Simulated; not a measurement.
Input and command of a calculation (plane waves; scalar-relativistic PAW potentials unless the input names others):

```yaml
crystal:
  lattice:
    - [1.6587070759, -5.1453559977, 0.0]
    - [1.6587070759, 5.1453559977, 0.0]
    - [0.0, 0.0, 4.1971725448]
  atoms:
    - { symbol: P, position: [0.0834181348, 0.9165818652, 0.9271259313] }
    - { symbol: P, position: [0.6271468876, 0.3728531124, 0.5728740687] }
    - { symbol: P, position: [0.8728531124, 0.1271468876, 0.0728740687] }
    - { symbol: P, position: [0.4165818652, 0.5834181348, 0.4271259313] }
basis:
  ecutwfc: 420
  ecutrho_ratio: 1
kpoints:
  mp_grid: { grid: [16, 16, 12] }
hamiltonian:
  xc: pbesol
scf:
  occupations: { method: gaussian, width: 0.15 }
  max_iter: 100
output:
  forces: true
  eigenvalues: true
  stress: true
```

```bash
dft run input.yaml --threads 2 --pin off --max-ram 5120MiB --backend cpu --events-out ev --progress --plain --runs-dir out
```

Abridged log:
```
Basis set: ecut = 420 eV, 1403 PW (Γ), exchange–correlation on 60×60×48 points (8 copies of the dense FFT grid, shifted against one another)
Bands: 14, of which v1, the nominal top of the filled ones, is band 10 counted from 1 (9 counted from 0)
Symmetry: 4 space group operations
k-points: 511 of 3072 (time reversal used)
SCF iter   1: F=—  HF=-2959.876068 eV  |F-HF|=—  |Δ(HF+E_count)|=         —  Δρ=3.75e-3  dr2=8.72e-3  ethr=1.77e-3  ⟨swp⟩=7.4  Hψ=51544  notcnv=0
SCF iter   2: F=—  HF=-2959.874905 eV  |F-HF|=—  |Δ(HF+E_count)|=   1.16e-3  Δρ=2.20e-3  dr2=3.01e-3  ethr=4.36e-5  ⟨swp⟩=2.3  Hψ=14984  notcnv=0
SCF iter   3: F=—  HF=-2959.874364 eV  |F-HF|=—  |Δ(HF+E_count)|=   5.41e-4  Δρ=2.93e-4  dr2=1.41e-4  ethr=1.51e-5  ⟨swp⟩=2.9  Hψ=12393  notcnv=0
SCF iter   4: F=—  HF=-2959.874346 eV  |F-HF|=—  |Δ(HF+E_count)|=   1.72e-5  Δρ=1.51e-4  dr2=3.96e-5  ethr=7.04e-7  ⟨swp⟩=2.1  Hψ=8764  notcnv=0
SCF iter   5: F=—  HF=-2959.874360 eV  |F-HF|=—  |Δ(HF+E_count)|=   1.39e-5  Δρ=3.09e-5  dr2=7.71e-7  ethr=1.98e-7  ⟨swp⟩=2.0  Hψ=10619  notcnv=0
SCF iter   6: F=—  HF=-2959.874360 eV  |F-HF|=—  |Δ(HF+E_count)|=   6.96e-8  Δρ=1.03e-5  dr2=1.34e-7  ethr=5.00e-10  ⟨swp⟩=9.3  Hψ=45964  notcnv=0
SCF iter   7: F=-2959.874360 eV  HF=-2959.874360 eV  |F-HF|=5.78e-10  |Δ(HF+E_count)|=   1.24e-8  Δρ=2.46e-6  dr2=3.87e-9  ethr=5.00e-10  ⟨swp⟩=5.0  Hψ=25121  notcnv=0
SCF 1 converged in 7 iterations: F = -2959.874360 eV  dr2 = 3.87e-9
SCF converged after 7 iterations
Free energy (F): -2959.874360 eV
Harris-Foulkes:  -2959.874360 eV  (|F-HF|=5.78e-10)
Internal energy: -2959.872639 eV  (E = F + TS)
E sigma→0 (E₀):  -2959.873499 eV
Entropy (-TS):   -0.001722 eV (-0.430 meV/atom)
Fermi energy:    8.250712 eV
--- Forces (eV/Å), atoms counted from 1 ---
  atom   1  P      0.00000000    -0.67113160    -0.27844147
  atom   2  P      0.00000000     0.77305360     0.27844140
  atom   3  P      0.00000000    -0.77305360     0.27844140
  atom   4  P      0.00000000     0.67113160    -0.27844147
--- Stress (GPa, compression-positive) ---
       -0.363178       0.000000       0.000000
        0.000000      -0.824536       0.000000
        0.000000       0.000000      -3.039547
  P = ⅓ Tr σ = -1.4091 GPa (-14.091 kbar)
```

Q: What is wrong with this input?

A: The fault is a density cutoff too low for products of the waves, which reach up to 4 times the waves' cutoff (basis.ecutrho_ratio: not typed → 1, the first being the value of the sound run). Setting it back cures it. The log, from which this was withheld above, says: «Warning: basis.ecutrho_ratio = 1 (ecutrho = 420 eV) is below the records' recommended 1680 eV» «settings of this run that can trade accuracy for cost: basis.ecutrho_ratio < 4. Do not mix this run's numbers with those of runs without the same settings; the input reference describes each key» The run converged all the same, with an energy at zero smearing 6.25 meV/atom above the reference's, pressure -1.41 GPa, largest force 0.822 eV/Å, no gap on the mesh, so convergence alone doesn't show that an input is right. A reference run from the same start on usual settings converged with pressure -1.75 GPa, largest force 0.820 eV/Å, no gap on the mesh.

The run took 12 s on 2 threads of AMD EPYC 9R45 96-Core Processor (Zen 5), on a shared host, peak memory 0.84 GiB.